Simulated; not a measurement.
# A strain series on TeO₂ (P4_12_12): isotropic on every length

TeO₂ (P4_12_12) from a database of computed structures, relaxed with r2SCAN in a plane-wave code, then strained (isotropic on every length; changes of length per length, axes as in the cell below) with the atoms relaxed again within the symmetry that is left. The symmetry is P4_12_12 (No. 92, tetragonal); conventional cell a = 4.844 Å, c = 7.704 Å, 15.07 Å³ an atom. Around Te lie 4 O at 1.88–2.13 Å; around O lie 2 Te at 1.88–2.13 Å. No spin polarisation and no zero-point or thermal motion.

```xyz
12
Lattice="4.8445 0.0000 0.0000 0.0000 4.8445 0.0000 0.0000 0.0000 7.7039" Properties=species:S:1:pos:R:3 pbc="T T T"
Te    4.6996    4.6996    3.8520
Te    2.5672    2.2773    5.7780
Te    2.2773    2.5672    1.9260
Te    0.1449    0.1449    0.0000
O     3.5756    4.1715    2.4344
O     1.2689    0.6730    6.2864
O     4.1715    3.5756    5.2695
O     1.7493    3.6911    0.5085
O     0.6730    1.2689    1.4175
O     1.1534    3.0952    3.3435
O     3.6911    1.7493    7.1955
O     3.0952    1.1534    4.3604
```

Gaps are the least over each mesh (PBE 6×6×4, r2SCAN 6×6×4, HSE06 4×4×2 when unstrained) and the special points, which keep their unstrained names; stress is the change from the unstrained cell, compression positive.

```
strain (%)  gap, PBE (eV)  gap, r2SCAN (eV)  gap, HSE06 (eV)                     edges, HSE06  mean stress, r2SCAN (GPa)  energy rise, r2SCAN (meV/atom)
      -3.0          3.083             3.496            4.238   (0.146, 0.417, 0) → Γ–M (0.52)                      +5.12                            18.6
      -2.0          3.077             3.482            4.219  (-0.094, 0.391, 0) → Γ–M (0.51)                      +3.03                             7.8
      -1.0          3.060             3.458            4.190  (-0.005, 0.370, 0) → Γ–M (0.51)                      +1.34                             1.8
       0.0          3.039             3.431            4.160          Γ–X (0.70) → Γ–M (0.50)                       0.00                             0.0
      +1.0          3.014             3.400            4.125          Γ–X (0.66) → Γ–M (0.50)                      -1.07                             1.6
      +2.0          2.990             3.369                –                                –                      -1.88                             5.9
      +3.0          2.965             3.335                –                                –                      -2.48                            12.3
```

Between zero and the nearest strains the slope of the HSE06 gap against strain is -0.030 eV per percent for negative and -0.035 for positive strain.

Spin-orbit coupling is left out, which matters wherever the heavy atoms make up the band edges.

Where an edge lies off the special points, it is a point of the mesh or the k point where a search put PBE's edge or least direct gap, reused for the other functionals, whose own edges may lie a little apart.

Coordinates of k points refer to the reciprocal vectors of the primitive cell of the runs.

The meshes of the hybrids are coarse, so their gaps aren't converged to the digits shown.

Wall times with 12 atoms in the input: PBE single point (7 runs), 2.2 to 18 s each; r2SCAN single point (7 runs), 4.4 to 44 s each; HSE06 single point (5 runs), 45 to 82 s each. They ran on one NVIDIA H100 GPU, with 2 threads of AMD EPYC 7R13 (Zen 3). The times give a sense of scale, and aren't a controlled comparison. The hosts were shared, so the times are rough. The program was a development build.
